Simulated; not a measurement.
How fast does H move in ZnO?

Computed with DFT PBE, scalar-relativistic, plane waves, PAW. (420 eV cutoff, 3×3×3 k-mesh, Gaussian smearing of 0.02 eV, no spin polarisation)

Host crystal, relaxed:

```
Zn O
1.0
     3.27939    0.00000    0.00000
    -1.63970    2.84004    0.00000
     0.00000    0.00000    5.29323
Zn O
2 2
Direct
  0.66667 0.33333 0.50060
  0.33333 0.66667 0.00060
  0.66667 0.33333 0.87971
  0.33333 0.66667 0.37971
```

In a supercell of 12 host sites with charge -1, interstitial H hops to an equivalent place, moving 2.65 Å. Climbing-image nudged elastic band at fixed cell; the order of the saddle wasn't checked, and the small cell leaves errors of about a tenth of an eV. Zero-point motion and tunnelling, which matter for H, are left out.

| image | path (Å) | E − E(0) (eV) |
| --- | --- | --- |
| 0 | 0.00 | 0.000 |
| 1 | 0.53 | 0.166 |
| 2 | 1.07 | 0.349 |
| 3 | 1.60 | 0.424 |
| 4 | 2.01 | 0.339 |
| 5 | 2.43 | 0.121 |
| 6 | 2.84 | 0.000 |

Question: What are the barriers forward and back, and what attempt frequency does the shape suggest?

Answer: Forward 0.42 eV, back 0.42 eV, the ends being level. For a sinusoidal profile E_b sin²(πx/l), with the H atom alone moving, ν = (1/l)√(E_b/2m) = 1.7×10¹³ s⁻¹, within an order of magnitude of the customary 10¹³ s⁻¹; a true prefactor needs the vibrations at the minimum and at the saddle.

Question: With ν = 10¹³ s⁻¹, give the forward jump rate along this one path, the wait 1/k for that jump, the diffusivity D ≈ l²k and the distance √(Dt) covered in an hour at 300, 600 and 1000 K, taking the host as solid throughout.

Answer: k = ν exp(−E_b/k_BT):
```csv
T (K),k (1/s),wait (s),D (cm²/s),√(Dt) in 1 h (nm)
300,7.6×10⁵,1.3×10⁻⁶,5.3×10⁻¹⁰,1.4×10⁴
600,2.7×10⁹,3.6×10⁻¹⁰,1.9×10⁻⁶,8.3×10⁵
1000,7.3×10¹⁰,1.4×10⁻¹¹,5.1×10⁻⁵,4.3×10⁶
```

D = l²k holds for six equivalent jumps in three dimensions (z l²k/6) and is a scale otherwise. Long-range transport needs a connected net of such jumps, and traps slow it. D is that of an interstitial already there. An error of 0.1 eV in the barrier changes k by a factor of 48 at 300 K and 3.2 at 1000 K.

Cost: 1 run of about 9.3 core-minutes, on Arm Neoverse V2 (shared hosts).